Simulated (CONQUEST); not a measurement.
Runs of CONQUEST 1.3 on SrCl2. All rows change the cell; the cell of one of them follows. The structure is cubic, space group Fm-3m (No. 225). Conventional cell: a = 6.785 Å, b = 6.785 Å, c = 6.785 Å, α = 90.00°, β = 90.00°, γ = 90.00°. Sr (site symmetry m-3m) has 8 Cl at 2.94 Å as nearest neighbours. Cl (site symmetry -43m) has 4 Sr at 2.94 Å as nearest neighbours. 

| task | level | potentials or basis | spin | fixed moment (μB) | cell | smearing | gap on the mesh (eV) | pressure (GPa) | moment (μB) |
| --- | --- | --- | --- | --- | --- | --- | --- | --- | --- |
| single point | BLYP | PseudoDojo NC PBE, DZP, grid cutoff 100 Ha | collinear, antiferromagnetic start | - | volume scaled by 0.92 | fermi-dirac 0.05 eV | 5.41 | 7.7 | 0.00 |
| single point | LDA-PZ | PseudoDojo NC LDA, SZP, grid cutoff 80 Ha | off | - | volume scaled by 0.88 | fermi-dirac 0.027 eV | (a) | 3.8 | - |
| single point | OLYP | PseudoDojo NC PBE, SZP, grid cutoff 80 Ha | collinear, ferromagnetic start | 0 | edges of the box strained at random at fixed volume | methfessel-paxton of order 1 0.1 eV | - | 4.0 | 0.00 |
| band structure | BLYP | PseudoDojo NC PBE, DZP, grid cutoff 100 Ha | collinear, antiferromagnetic start | - | volume scaled by 0.92 | fermi-dirac 0.05 eV | - | - | 0.00 |

Alike in all rows: k mesh 4 × 4 × 3.

**Question.** Estimate the missing entries.

**Answer.** (a) 4.89.

Caveats: the basis of atomic orbitals isn't converged, which shifts pressures, moduli and gaps; the potentials were made for another functional, which shifts forces and pressure (some runs); an odd mesh through Γ misses points on the zone boundary, where band edges often lie (some runs); the atomic basis is small (some runs); the run breaks the cell's symmetry a little (some runs); the total moment is fixed, so each spin has its own Fermi level (some runs); the box holds several primitive cells, so bands are folded and the points are those of the box's own zone (some runs).

A k mesh can miss the band edges, and the runs leave out spin-orbit coupling on Sr.

Runs at the PBE level aren't shown here.

Wall-clock times: BLYP band structure, 15 s; LDA-PZ single point, 19 s; OLYP single point, 31 s; BLYP single point, 56 s. They ran on one thread of Intel Xeon 6975P-C (Granite Rapids). Launch command of the longest: `Conquest`. The times give a sense of scale, and aren't a controlled comparison. The hosts were shared with other jobs, which can slow a run.
